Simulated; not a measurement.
Relaxed sheet of ZrS$_{3}$, cell area A = 18.416 Å²:

```yaml
crystal:
  lattice:
    - [3.61038, 0.00000, 0.00000]
    - [0.00000, 5.10083, 0.00000]
    - [0.00000, 0.00000, 37.86288]
  periodic: [true, true, false]
  atoms:
    - { symbol: S, position: [0.25000, 0.63265, 0.42206] }
    - { symbol: S, position: [0.25000, 0.22357, 0.42211] }
    - { symbol: Zr, position: [0.75000, 0.42833, 0.46352] }
    - { symbol: S, position: [0.75000, 0.92834, 0.48702] }
    - { symbol: S, position: [0.25000, 0.42841, 0.51298] }
    - { symbol: Zr, position: [0.25000, 0.92842, 0.53648] }
    - { symbol: S, position: [0.75000, 0.13318, 0.57789] }
    - { symbol: S, position: [0.75000, 0.72410, 0.57794] }
```

These are results of an electronic-structure code, DFT PBE+D3(BJ), scalar-relativistic, plane waves, PAW, not measurements. Plane waves to 420 eV, a k mesh through Γ of 8×6×1 on the computed 8-atom cell and Gaussian smearing (0.02 eV); no spin polarisation. The sheet is isolated along c (Coulomb cut-off).

Under strain along y with x held, atoms relaxed, stress positive in compression; ΔE is the free energy at this smearing, of which the stress is the derivative:

```
strain (%)  σxx (N/m)  σyy (N/m)  ΔE (meV/cell) thickness (Å)
        -2      0.338      2.174          24.12          5.939
        +2     -0.297     -1.706          20.31          5.862
```

(1) Which in-plane elastic constants follow from the stresses?

(2) Do the energies agree?

(3) The unstrained thickness between the outer atoms is 5.902 Å. How does it respond?

(4) The gap on the k mesh is 1.020 eV at −2 %, 1.080 eV unstrained and 1.138 eV at +2 %. What is its slope?

Answers

(1) Central differences over Δε = 0.04 give C22 = 97.0 N/m from the stress along the strain and C12 = 15.9 N/m from the stress across it.

(2) The second difference [ΔE(−ε) + ΔE(+ε)]/(A·ε²) = (24.12 + 20.31) meV/(18.416 Å² × 0.0004) × 16.02 N/m per eV/Å² = 96.6 N/m should equal C22 = 97.0 N/m; they differ by 0.4 %, so the two routes agree. The stress in compression and in tension differ in size because of the third-order constants.

(3) d ln t/dε = (5.862 − 5.939)/(5.902 × 0.04) = -0.33: the sheet thins as it is stretched, as its bonds turn towards the plane.

(4) On the stretched side 29 meV a percent, on the compressed side 30 meV a percent.

The sheet resists stretching across its ZrS₃ chains with C22 = 97.0 N/m. This is the stiffness of a bonded framework, not of chains held by dispersion: Zr–S contacts link neighbouring chains along y. The much smaller C12 = 15.9 N/m shows that this strain builds up little stress along the chains, probably because bond rotation and the change in thickness take up part of the deformation. The lower stress in tension reflects the usual anharmonic softening of stretched bonds.

The gap widens steadily from compression to tension. In this Zr(IV) compound, the valence edge is mainly S 3p, with disulfide character, and the conduction edge mainly Zr 4d. Stretching along y moves neighbouring S₂ pairs apart, which probably weakens their antibonding p–p interaction and lowers the valence edge. The unstrained gap of 1.080 eV is well below that known for ZrS₃, as expected from a semilocal functional without the derivative discontinuity. Elastic anisotropy remains open, since the sheet was not strained along x.

Wall times with 8 atoms in the input, where recorded: PBE+D3(BJ) cell relaxation (2 runs), 87 s to 1.7 min each; PBE+D3(BJ) relaxation (3 runs), 3.4 to 4.3 min each. They ran on 2 threads of various Arm Neoverse and Intel Xeon processors. Launch command: `dft run input.yaml --threads 2 --pin off --max-ram 5120MiB --backend cpu --events-out ev --progress --plain --runs-dir out`. Each time covers all that its run computed. The hosts were shared with other jobs. The program was a development build.
